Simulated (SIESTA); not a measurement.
HgS:

```
Hg S
1.0
     0.00000    2.79076    2.79076
     2.79076    0.00000    2.79076
     2.79076    2.79076    0.00000
Hg S
1 1
Cartesian
  0.0000 0.0000 0.0000
  2.7908 2.7908 2.7908
```

Measurements of this composition are mostly on another form, of space group No. 152.

Base run:

```yaml
Program: SIESTA 5.4.2
Functional: vdW-DF-cx
Potentials_or_basis: PseudoDojo 0.4 standard (PBE files)
Basis: DZP (energy shift 0.003 Ry; two zetas on semicore shells)
Grid_cutoff: 800 Ry
Energy_shift: 0.003 Ry
k_mesh: 8 × 8 × 8
Occupations: fermi-dirac, width 0.05 eV
Spin: no spin polarisation
```

Its results: band gap on the k mesh none (metal or under the smearing width); pressure -3.6 GPa.

**Question.** The run is repeated on the same cell with these changes: functional from vdW-DF-cx to BLYP. What comes out?

**Answer.** Band gap on the k mesh none (metal or under the smearing width); pressure 5.4 GPa.

Caveats: short orbitals over semicore shells can move pressures by several GPa; the valence orbitals were made in a potential fitted to the semicore shell under them, which widens gaps by tenths of an eV or more; the potentials were made for another functional, which shifts forces and pressure; spin-orbit coupling is left out, which moves the levels of the heavy elements; the basis of atomic orbitals isn't converged, which shifts pressures, moduli and gaps.

Wall time of the runs with 2 atoms in the input: BLYP band structure, 30 s; vdW-DF-cx band structure, 62 s. They ran on one thread of AMD EPYC 7R43 (Zen 3). Launch command of the longer: `siesta < HgS.fdf > HgS.out 2>&1`. Each time covers all that its run computed. The hosts were shared with other jobs.
